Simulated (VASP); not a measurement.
# BaS in VASP: how settings move the PBE single point

Aim: see what changed inputs do to the PBE single point of rocksalt BaS.

Code: VASP 6.6.1. PAW datasets, plane waves. No spin polarisation (in the reference) and no zero-point or thermal motion.

**1. Starting point**

The cell comes from an earlier relaxation with r2SCAN in another program. Some of the altered inputs switch spin polarisation on.

The symmetry is Fm-3m (No. 225, cubic); conventional cell a = 6.424 Å, 33.13 Å³ an atom. Ba has 6 S at 3.21 Å; S has 6 Ba at 3.21 Å.

Structure file:

```cif
data_structure
_symmetry_space_group_name_H-M 'P 1'
_symmetry_Int_Tables_number 1
_cell_length_a 4.5422
_cell_length_b 4.5422
_cell_length_c 4.5422
_cell_angle_alpha 60.000
_cell_angle_beta 60.000
_cell_angle_gamma 60.000
_cell_volume 66.26
loop_
_atom_site_label
_atom_site_type_symbol
_atom_site_fract_x
_atom_site_fract_y
_atom_site_fract_z
_atom_site_occupancy
Ba1 Ba 0.00000 0.00000 0.00000 1
S1 S 0.50000 0.50000 0.50000 1
```

**2. Reference**

INCAR

```
ENCUT = 520.000000
SIGMA = 0.020000
EDIFF = 1.00e-07
GGA = PE
PREC = Accurate
IBRION = -1
ISIF = 2
ISMEAR = -1
NBANDS = 15
NELM = 120
NSW = 0
LASPH = .TRUE.
LCHARG = .FALSE.
LWAVE = .FALSE.
LREAL = .FALSE.
```

KPOINTS

```
KPOINTS created by Atomic Simulation Environment
0
Gamma
8 8 8
0 0 0
```

POSCAR

```
Ba S
 1.0000000000000000
     0.0000000000000000    3.2117958737464081    3.2117958737464081
     3.2117958737464081    0.0000000000000000    3.2117958737464081
     3.2117958737464081    3.2117958737464081   -0.0000000000000000
 Ba  S
   1   1
Cartesian
 -0.0000000000000000 -0.0000000000000000 -0.0000000000000000
  3.2117958737464081  3.2117958737464081  3.2117958737464081
```

A file KPOINTS_OPT adds named points for the levels; it doesn't enter the self-consistent loop.

Potentials: the recommended PBE PAW datasets, 16 valence electrons.

Run with:

```
$ mpirun -np 1 vasp_std
```

**3. Try 1**

INCAR, as its differences from that of step 2:

```diff
@@ -8,4 +8,2 @@
 ISMEAR = -1
-NBANDS = 15
-NELM = 120
 NSW = 0
@@ -15 +13,3 @@
 LREAL = .FALSE.
+NBANDS = 9
+NELM = 85
```

KPOINTS is that of step 2.

POSCAR is that of step 2.

**4. Try 2**

INCAR, as its differences from that of step 2:

```diff
@@ -9,3 +9,2 @@
 NBANDS = 15
-NELM = 120
 NSW = 0
@@ -15 +14,3 @@
 LREAL = .FALSE.
+ISYM = -1
+NELM = 53
```

KPOINTS

```
KPOINTS created by Atomic Simulation Environment
0
Gamma
4 4 4
0 0 0
```

POSCAR is that of step 2.

**5. Try 3**

INCAR, as its differences from that of step 2:

```diff
@@ -9,3 +9,2 @@
 NBANDS = 15
-NELM = 120
 NSW = 0
@@ -14,2 +13,4 @@
 LWAVE = .FALSE.
-LREAL = .FALSE.
+NELECT = 16.5
+LREAL = .TRUE.
+NELM = 71
```

KPOINTS is that of step 2.

POSCAR is that of step 2.

**6. Try 4**

INCAR, as its differences from that of step 2:

```diff
@@ -9,3 +9,2 @@
 NBANDS = 15
-NELM = 120
 NSW = 0
@@ -15 +14,4 @@
 LREAL = .FALSE.
+NELM = 63
+ISPIN = 2
+MAGMOM = 1.0
```

KPOINTS is that of step 2.

POSCAR is that of step 2.

Before running it: what results should come out? Wanted: for each run, changed; ending; energy change; pressure; electronic steps; usable.

The runs gave:

| run | changed | ending | energy change (meV/atom) | pressure (GPa) | gap on the mesh (eV; negative: overlap) | electronic steps | time | usable |
| --- | --- | --- | --- | --- | --- | --- | --- | --- |
| ref. | – | converged | 0 | 0.6 | 2.13 | 13 | 13 s | yes |
| 1 | NBANDS = 9, NELM = 85 | converged | 0.0 | 0.7 | 2.14 | 14 | 9.3 s | yes |
| 2 | ISYM = -1, NELM = 53, mesh 4×4×4 | converged | 2.4 | 0.7 | 2.13 | 15 | 26 s | no |
| 3 | NELECT = 16.5, LREAL = .TRUE., NELM = 71 | converged | – | 5.8 | – | 13 | 18 s | no |
| 4 | ISPIN = 2, MAGMOM = 1 | refused | – | – | – | – | 0.4 s | no |

What this shows: Of 4 altered inputs, 1 gave no result, 2 ended normally on a faulty or unsound input, 1 gave usable results.

**Sources of the measured values.**

Barium sulfide (BaS), rock-salt phase: experimental values

The values concern crystalline BaS in the rock-salt structure (Fm-3m), the stable form at ambient pressure. All except the X-ray emission energy are compiled in reference works and serve as general benchmarks, not as fine tests.

The cubic cell edge is 6.3875 Å at 294.15 K [5]; other compiled values are 6.384 Å [3] and 6.39 Å [4]. Thermal expansion makes the room-temperature edge larger than that of a static lattice at zero kelvin, by roughly 0.01–0.02 Å, and zero-point motion adds a smaller expansion. The compiled density is 4.25 g/cm³ [14], slightly below the value of about 4.3 g/cm³ that the cell edge implies.

The standard enthalpy of formation from the elements is −460.2 kJ/mol at 298 K [7], also compiled as −460 kJ/mol [8] and −460.0 kJ/mol [9]. The standard entropy is 78.2 ± 1.3 J/(K mol) at 298 K [1], with the same central value in a second work [2]. The molar heat capacity Cp is 49.4 J/(K mol) at 298.15 K [12].

At 2 K, the indirect gap from the valence band at Γ to the conduction band at X is 3.806 eV, and the direct gaps are 3.941 eV at X and 5.229 eV at Γ [3]. These are optical energies, probably of excitonic structures, so the corresponding quasiparticle gaps should be somewhat larger. A band gap of 3.78 eV is also compiled [11]. The excitonic absorption edge, read at the point of maximum slope, lies at approximately 4 eV [10]. Exciton binding places such an edge below the corresponding quasiparticle gap, and zero-point motion is expected to lower it further relative to a static-lattice calculation.

For the infrared-active mode, one work gives TO and LO wavenumbers of 158 and 230 cm⁻¹ [6], another 150 and 246 cm⁻¹ from infrared reflection [3]. The LO–TO splitting is thus 72 or 96 cm⁻¹. The static dielectric constant from infrared reflection is 11.3 [3].

In soft X-ray emission at the S L2,3 edge, a feature at about 147.1 ± 0.1 eV is assigned to emission involving bands derived from Ba 5p, after alignment of the measured and calculated energy scales [15]. The sample was commercial 99.7% powder, pressed on carbon tape and handled without air exposure. This is an absolute emission energy, not a depth below the valence band maximum.

Three values call for caution. A doublet splitting of 0.17 eV at the absorption edge is ascribed to the Γ exciton [10], but the edge lies near the direct gap at X, far below that at Γ, so the label is doubtful. An old cohesive energy of 226 kcal/mol, relative to neutral atoms [16], exceeds the roughly 220 kcal/mol implied by the formation enthalpy and usual atomization data. The dielectric constant of 19.27 at 1 MHz [13] is an old value, well above the later 11.3, and is unsuitable as a benchmark.

Sources

[1] a printed reference work, on thermochemical data of barium and beryllium compounds
[2] a printed reference work, on standard thermodynamic properties of inorganic substances
[3] a printed reference work, on optical properties of alkaline earth chalcogenide phosphors
[4] a printed reference work, on common cubic crystal structures and lattice constants
[5] a printed reference work, on lattice parameters of rock-salt type crystals
[6] a printed reference work, on refractive indices and optical phonon modes of crystals
[7] a printed reference work, on standard thermochemical data of inorganic substances
[8] a printed reference work, on thermodynamic functions of common elements and compounds
[9] a printed reference work, on standard thermodynamic data of inorganic compounds
[10] a printed reference work, on vacuum ultraviolet spectra of alkaline-earth sulphides
[11] a printed reference work, on electroluminescence in alkaline earth sulphide phosphors
[12] a printed reference work, on standard thermochemical properties of inorganic substances
[13] a printed reference work, on properties of refractory silicides, sulfides and tellurides
[14] a printed reference work, on physical properties of inorganic compounds
[15] "Satellite-Dominated Sulfur L2,3 X-ray Emission of Alkaline Earth Metal Sulfides" (2023, doi:10.1021/acsomega.2c07228)
[16] a printed reference work, on cohesive energies of ionic crystals

Timing: 4 of the runs behind this (VASP; inputs of 2 atoms) took 9.3 to 26 s of wall time each, on one MPI rank of Intel Xeon 6975P-C. Of these: PBE single point, 13 s. The hosts were shared with other jobs, which can slow a run.
